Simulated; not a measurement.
**Ag (Fm-3m): r²SCAN against PBEsol**

```
Ag
1.0
     0.00000    2.05230    2.05230
     2.05230    0.00000    2.05230
     2.05230    2.05230    0.00000
Ag
1
Direct
  0.00000 0.00000 0.00000
```

This cell (17.29 Å³ an atom) was relaxed by PAW under r²SCAN, and each functional gets its own cell relaxed so. Quantity: elastic moduli (Hill averages, relaxed ions; θ_D from sound speeds over directions).

Runs: (1) r²SCAN, all-electron LAPW, scalar-relativistic; k mesh 22×22×22, strains of ±0.005, Fermi-Dirac smearing of 0.100 eV, basis error target 0.5 meV/atom. (2) PBEsol, all-electron LAPW, scalar-relativistic; k mesh 24×24×24, strains of ±0.008, Fermi-Dirac smearing of 0.100 eV, basis error target 1 meV/atom.

Under r²SCAN: B = 104 GPa, G = 34.6 GPa, C11 = 128 GPa, C44 = 52.5 GPa, ν = 0.350, θ_D = 233 K.

**Question.** Which way does PBEsol move the volume, and by how much?

**Answer.** a = 4.054 Å, 16.65 Å³ an atom: 3.7 % smaller.

**Question.** What does PBEsol give for these quantities?

**Answer.** 

| quantity | r²SCAN | PBEsol | change |
| --- | --- | --- | --- |
| B | 104 GPa | 119 GPa | +15 % |
| G | 34.6 GPa | 39.4 GPa | +14 % |
| C11 | 128 GPa | 147 GPa | +15 % |
| C44 | 52.5 GPa | 59.4 GPa | +13 % |
| ν | 0.350 | 0.351 | under 1 % |
| θ_D | 233 K | 247 K | +6 % |

Keep in mind: responses of metals move with mesh and smearing.

Wall times: r2SCAN elastic-constant run, 7.4 min; PBEsol elastic-constant run, 11 min. They ran on one thread of Arm Neoverse V2. Launch command: `dft run input.yaml --threads 1 --pin off --max-ram 2560MiB --backend cpu --events-out ev --progress --plain --runs-dir out`. The times give a sense of scale, and aren't a controlled comparison. The hosts were shared with other jobs. The program was a development build.
